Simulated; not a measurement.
A crystal relaxed with r2SCAN in a plane-wave code has space group P-3m1 (No. 164) and a = 3.373 Å, c = 5.784 Å.

| atom | site | x | y | z |
| --- | --- | --- | --- | --- |
| Xx | 1a | 0.0000 | 0.0000 | 0.0000 |
| Al | 2d | 0.6667 | 0.3333 | 0.3505 |
| C | 2d | 0.3333 | 0.6667 | 0.2703 |

r2SCAN gives an indirect gap of 2.12 eV, from K–Γ (0.76 of the way from K) to k = (0, -0.469, 1/3); the least direct gap is 3.48 eV at k = (0, -0.469, 1/3). HSE06 gives an indirect gap of 2.49 eV, from K–Γ (0.76 of the way from K) to k = (0, -0.469, 1/3); the least direct gap is 3.92 eV at k = (0, 0.417, -1/4). Meshes: r2SCAN 12×12×4, HSE06 6×6×4. r2SCAN's ε∞ is 6.9 along x and y, 8.0 along z.

Problem. Which element is Xx?
A. Zn
B. Be
C. Hg
D. Mg

Solution. D. Xx is Mg: MgAl2C2 (P-3m1) from a database of computed structures. Mg is surrounded by 6 C at 2.50 Å; Al is surrounded by 4 C at 2.00–2.19 Å; C is surrounded by 4 Al at 2.00–2.19 Å and 3 Mg at 2.50 Å.

Calculated for a static, non-magnetic cell.

Where an edge lies off the special points, it is a point of the mesh or the k point where a search put PBE's edge or least direct gap, reused for the other functionals, whose own edges may lie a little apart.

Coordinates of k points refer to the reciprocal vectors of the primitive cell of the runs.

The meshes of the hybrids are coarse, so their gaps aren't converged to the digits shown.

Cost: 8 timed runs behind this (inputs of 5 atoms) took 0.87 to 62 s of wall time each (median 5.2 s), on 4 threads of Intel Xeon Platinum 8488C (Sapphire Rapids). Of these: PBE band structure, 1 s; PBE relaxation, 1.8 s; r2SCAN single point, 1.9 s; r2SCAN relaxation, 8.4 s; HSE06 single point, 22 s. The times give a sense of scale, and aren't a controlled comparison. The hosts were shared with other jobs. The program was a development build.
